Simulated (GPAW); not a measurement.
A run of GPAW 26.7.0 is set up as follows.

The input run.py:

```python
import spglib
from ase import Atoms
from ase.dft.bandgap import bandgap
from ase.io import read, write
from ase.units import GPa
from gpaw import GPAW, PW

atoms = read('LaS.cif')
cell, positions, numbers = spglib.find_primitive(
    (atoms.cell[:], atoms.get_scaled_positions(), atoms.numbers), symprec=1e-4)
atoms = Atoms(numbers, cell=cell, scaled_positions=positions, pbc=True)

calc = GPAW(mode=PW(800),
            xc='LDA',
            kpts={'size': (6, 6, 6), 'gamma': True},
            occupations={'name': 'fermi-dirac', 'width': 0.05},
            setups={'La': ':f,4.0'},
            nbands=21,
            convergence={'density': 1e-05, 'energy': 1e-05},
            maxiter=150,
            txt='gpaw.txt')
atoms.calc = calc
energy = atoms.get_potential_energy()
forces = atoms.get_forces()
stress = atoms.get_stress()
calc.write('gs.gpw')
write('result.traj', atoms)
print(f'Energy: {energy:.6f} eV')
print('Forces (eV/A):')
print(forces.round(4))
print('Stress (GPa):', (stress / GPa).round(3))
print('Fermi level:', round(calc.get_fermi_level(), 4), 'eV')
print(f'Gap: {bandgap(calc)[0]:.4f} eV, direct: {bandgap(calc, direct=True)[0]:.4f} eV')

path = atoms.cell.bandpath('GXWKGLUWLK,UX', npoints=60, eps=1e-4)
bs_calc = calc.fixed_density(kpts=path, symmetry='off', nbands=34,
                             convergence={'bands': 'CBM+6.0', 'eigenstates': 1e-6}, txt='bands.txt')
bs = bs_calc.band_structure()
bs.write('bs.json')
print(f'Gap on the path: {bandgap(bs_calc)[0]:.4f} eV')
```

Contents of LaS.cif:

```cif
data_LaS
_cell_length_a 5.85400000
_cell_length_b 5.85400000
_cell_length_c 5.85400000
_cell_angle_alpha 90.00000000
_cell_angle_beta 90.00000000
_cell_angle_gamma 90.00000000
_space_group_name_H-M_alt 'Fm-3m'
_space_group_name_Hall '-F 4 2 3'
_space_group_IT_number 225
loop_
_space_group_symop_operation_xyz
'x,y,z'
'-x,-y,-z'
'-y,x,z'
'y,-x,-z'
'-x,-y,z'
'x,y,-z'
'y,-x,z'
'-y,x,-z'
'x,-y,-z'
'-x,y,z'
'-y,-x,-z'
'y,x,z'
'-x,y,-z'
'x,-y,z'
'y,x,-z'
'-y,-x,z'
'z,x,y'
'-z,-x,-y'
'z,-y,x'
'-z,y,-x'
'z,-x,-y'
'-z,x,y'
'z,y,-x'
'-z,-y,x'
'-z,x,-y'
'z,-x,y'
'-z,-y,-x'
'z,y,x'
'-z,-x,y'
'z,x,-y'
'-z,y,x'
'z,-y,-x'
'y,z,x'
'-y,-z,-x'
'x,z,-y'
'-x,-z,y'
'-y,z,-x'
'y,-z,x'
'-x,z,y'
'x,-z,-y'
'-y,-z,x'
'y,z,-x'
'-x,-z,-y'
'x,z,y'
'y,-z,-x'
'-y,z,x'
'x,-z,y'
'-x,z,-y'
'x,y+1/2,z+1/2'
'-x,-y+1/2,-z+1/2'
'-y,x+1/2,z+1/2'
'y,-x+1/2,-z+1/2'
'-x,-y+1/2,z+1/2'
'x,y+1/2,-z+1/2'
'y,-x+1/2,z+1/2'
'-y,x+1/2,-z+1/2'
'x,-y+1/2,-z+1/2'
'-x,y+1/2,z+1/2'
'-y,-x+1/2,-z+1/2'
'y,x+1/2,z+1/2'
'-x,y+1/2,-z+1/2'
[... 41 lines left out ...]
'y+1/2,-x,z+1/2'
'-y+1/2,x,-z+1/2'
'x+1/2,-y,-z+1/2'
'-x+1/2,y,z+1/2'
'-y+1/2,-x,-z+1/2'
'y+1/2,x,z+1/2'
'-x+1/2,y,-z+1/2'
'x+1/2,-y,z+1/2'
'y+1/2,x,-z+1/2'
'-y+1/2,-x,z+1/2'
'z+1/2,x,y+1/2'
'-z+1/2,-x,-y+1/2'
'z+1/2,-y,x+1/2'
'-z+1/2,y,-x+1/2'
'z+1/2,-x,-y+1/2'
'-z+1/2,x,y+1/2'
'z+1/2,y,-x+1/2'
'-z+1/2,-y,x+1/2'
'-z+1/2,x,-y+1/2'
'z+1/2,-x,y+1/2'
'-z+1/2,-y,-x+1/2'
'z+1/2,y,x+1/2'
'-z+1/2,-x,y+1/2'
'z+1/2,x,-y+1/2'
'-z+1/2,y,x+1/2'
'z+1/2,-y,-x+1/2'
'y+1/2,z,x+1/2'
'-y+1/2,-z,-x+1/2'
'x+1/2,z,-y+1/2'
'-x+1/2,-z,y+1/2'
'-y+1/2,z,-x+1/2'
'y+1/2,-z,x+1/2'
'-x+1/2,z,y+1/2'
'x+1/2,-z,-y+1/2'
'-y+1/2,-z,x+1/2'
'y+1/2,z,-x+1/2'
'-x+1/2,-z,-y+1/2'
'x+1/2,z,y+1/2'
'y+1/2,-z,-x+1/2'
'-y+1/2,z,x+1/2'
'x+1/2,-z,y+1/2'
'-x+1/2,z,-y+1/2'
'x+1/2,y+1/2,z'
'-x+1/2,-y+1/2,-z'
'-y+1/2,x+1/2,z'
'y+1/2,-x+1/2,-z'
'-x+1/2,-y+1/2,z'
'x+1/2,y+1/2,-z'
'y+1/2,-x+1/2,z'
'-y+1/2,x+1/2,-z'
'x+1/2,-y+1/2,-z'
'-x+1/2,y+1/2,z'
'-y+1/2,-x+1/2,-z'
'y+1/2,x+1/2,z'
'-x+1/2,y+1/2,-z'
'x+1/2,-y+1/2,z'
'y+1/2,x+1/2,-z'
'-y+1/2,-x+1/2,z'
'z+1/2,x+1/2,y'
'-z+1/2,-x+1/2,-y'
'z+1/2,-y+1/2,x'
'-z+1/2,y+1/2,-x'
'z+1/2,-x+1/2,-y'
'-z+1/2,x+1/2,y'
'z+1/2,y+1/2,-x'
'-z+1/2,-y+1/2,x'
'-z+1/2,x+1/2,-y'
'z+1/2,-x+1/2,y'
'-z+1/2,-y+1/2,-x'
'z+1/2,y+1/2,x'
'-z+1/2,-x+1/2,y'
'z+1/2,x+1/2,-y'
'-z+1/2,y+1/2,x'
'z+1/2,-y+1/2,-x'
'y+1/2,z+1/2,x'
'-y+1/2,-z+1/2,-x'
'x+1/2,z+1/2,-y'
'-x+1/2,-z+1/2,y'
'-y+1/2,z+1/2,-x'
'y+1/2,-z+1/2,x'
'-x+1/2,z+1/2,y'
'x+1/2,-z+1/2,-y'
'-y+1/2,-z+1/2,x'
'y+1/2,z+1/2,-x'
'-x+1/2,-z+1/2,-y'
'x+1/2,z+1/2,y'
'y+1/2,-z+1/2,-x'
'-y+1/2,z+1/2,x'
'x+1/2,-z+1/2,y'
'-x+1/2,z+1/2,-y'
loop_
_atom_site_label
_atom_site_type_symbol
_atom_site_symmetry_multiplicity
_atom_site_Wyckoff_symbol
_atom_site_fract_x
_atom_site_fract_y
_atom_site_fract_z
_atom_site_occupancy
La1 La 4 a 0.0000000000 0.0000000000 0.0000000000 1
S1 S 4 b 0.5000000000 0.0000000000 0.0000000000 1
```

Potentials or basis: the program's PAW data sets (release 1.2.1) made for this functional, pw.

Command:

```sh
$ OMP_NUM_THREADS=1 python run.py
```

What does it give for the pressure?

-3.4 GPa.

What does it give for the band gap along the path?

None (metal or under the smearing width).

Levels at the corners of the path, in eV from the Fermi level:
| point | band 7 | band 8 | band 9 | band 10 | band 11 | band 12 |
| --- | --- | --- | --- | --- | --- | --- |
| Γ | -3.32 | -3.32 | -0.11 | -0.11 | -0.11 | 0.87 |
| X | -3.41 | -3.41 | -2.15 | 2.20 | 2.84 | 2.93 |
| W | -3.92 | -3.92 | 0.46 | 0.46 | 2.80 | 2.99 |
| K | -4.17 | -3.94 | -0.67 | 2.14 | 2.53 | 2.87 |
| Γ | -3.32 | -3.32 | -0.11 | -0.11 | -0.11 | 0.87 |
| L | -4.92 | -4.92 | 1.70 | 2.52 | 2.59 | 2.59 |
| U | -4.17 | -3.94 | -0.67 | 2.14 | 2.53 | 2.87 |
| W | -3.92 | -3.92 | 0.46 | 0.46 | 2.80 | 2.99 |
| L | -4.92 | -4.92 | 1.70 | 2.52 | 2.59 | 2.59 |
| K | -4.17 | -3.94 | -0.67 | 2.14 | 2.53 | 2.87 |
| U | -4.17 | -3.94 | -0.67 | 2.14 | 2.53 | 2.87 |
| X | -3.41 | -3.41 | -2.15 | 2.20 | 2.84 | 2.93 |

Caveat: one-centre terms of the f shell are cut off; spin-orbit coupling is left out, which moves the levels of the heavy elements; U without spin polarisation on a metal has little footing.

The LDA+U band structure behind this (2 atoms in its input) took 66 s on one thread of Arm Neoverse V2. The host was shared with other jobs.
